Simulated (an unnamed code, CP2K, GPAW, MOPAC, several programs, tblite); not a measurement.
BeSiP₂ (I-42d) from semi-empirical methods to plane-wave DFT

BeSiP₂ (I-42d) from a database of computed structures, relaxed with r2SCAN in the unnamed code, was computed with several methods. The symmetry is I-42d (No. 122, tetragonal); conventional cell a = 5.116 Å, c = 10.202 Å, 16.69 Å³ an atom. Be is surrounded by 4 P at 2.17 Å; Si is surrounded by 4 P at 2.25 Å; P is surrounded by 2 Be at 2.17 Å and 2 Si at 2.25 Å. Calculated for a static, non-magnetic cell.

```cif
data_structure
_symmetry_space_group_name_H-M 'P 1'
_symmetry_Int_Tables_number 1
_cell_length_a 6.2537
_cell_length_b 6.2537
_cell_length_c 6.2537
_cell_angle_alpha 131.712
_cell_angle_beta 131.712
_cell_angle_gamma 70.685
_cell_volume 133.51
loop_
_atom_site_label
_atom_site_type_symbol
_atom_site_fract_x
_atom_site_fract_y
_atom_site_fract_z
_atom_site_occupancy
Be1 Be 0.00000 0.00000 0.00000 1
Be2 Be 0.75000 0.25000 0.50000 1
Si1 Si 0.50000 0.50000 0.00000 1
Si2 Si 0.25000 0.75000 0.50000 1
P1 P 0.11161 0.62500 0.98661 1
P2 P 0.37500 0.36161 0.48661 1
P3 P 0.87500 0.88839 0.51339 1
P4 P 0.63839 0.12500 0.01339 1
```

Gaps and times are for a single point on this cell; volume and bulk modulus come from each method's own relaxation or energy curve at fixed shape, which is too stiff where a cell has free coordinates or axes. Times are rough, from shared hosts (Arm Neoverse V1), and each method has its own mesh and cell size. A double dagger marks a value from a curve with shape and coordinates held. PM6 (MOPAC): levels, charges or heat of formation failed a check of plausibility, so no values are given. PM6 (MOPAC), PM7 (MOPAC), GFN1-xTB (tblite), GFN2-xTB (tblite) treat a cluster of cells at its zone centre, which samples few k points: where these miss a band edge, the gap comes out too large for that reason alone. Gaps from k meshes are read at a limited set of points (mesh, symmetry points, PBE's band edges), so each method's own least gap may be somewhat smaller. xTB and the PM methods were fitted mostly to molecules, and can miss a solid's gap by electronvolts. Minimal bases can be far off for gaps. GLLB-SC's gap includes the derivative discontinuity. d marks a direct gap, i an indirect one (no mark: not told apart), a dash a value that wasn't computed or didn't pass its checks.

```
                          method              kind  gap (eV)  own volume (Å³/atom)  bulk modulus (GPa)  atoms computed  processor time
light PBE (260 eV, its own mesh)  light plane-wave    1.22 d                     –                   –               8           3.9 s
               GFN1-xTB (tblite)     tight binding      2.25                16.84‡                115‡              64
               GFN2-xTB (tblite)     tight binding      2.20                17.64‡                 84‡              64
                     PM6 (MOPAC)    semi-empirical         –                     –                   –              64
                     PM7 (MOPAC)    semi-empirical      2.91                     –                   –              64
                  PBE/SZV (CP2K)       small basis    3.49 i                     –                   –               8
                             PBE         semilocal    1.20 d                 16.84                 98‡               8            23 s
                 PBE/DZVP (CP2K)       small basis    1.28 d                17.05‡                 96‡               8
                          r2SCAN         semilocal    1.47 d                 16.69                105‡               8            46 s
                  GLLB-SC (GPAW)   model potential      2.03                     –                   –               8
```

Against r2SCAN (1.47 eV) the nearest gap at the points sampled is that of PBE/DZVP (CP2K) (-0.19 eV) and the farthest that of PBE/SZV (CP2K) (+2.03 eV). r2SCAN is only a yardstick of convenience: semilocal gaps usually lie below measured ones, which GLLB-SC and hybrids aim to mend.

Volumes against r2SCAN's: PBE +0.9 %.
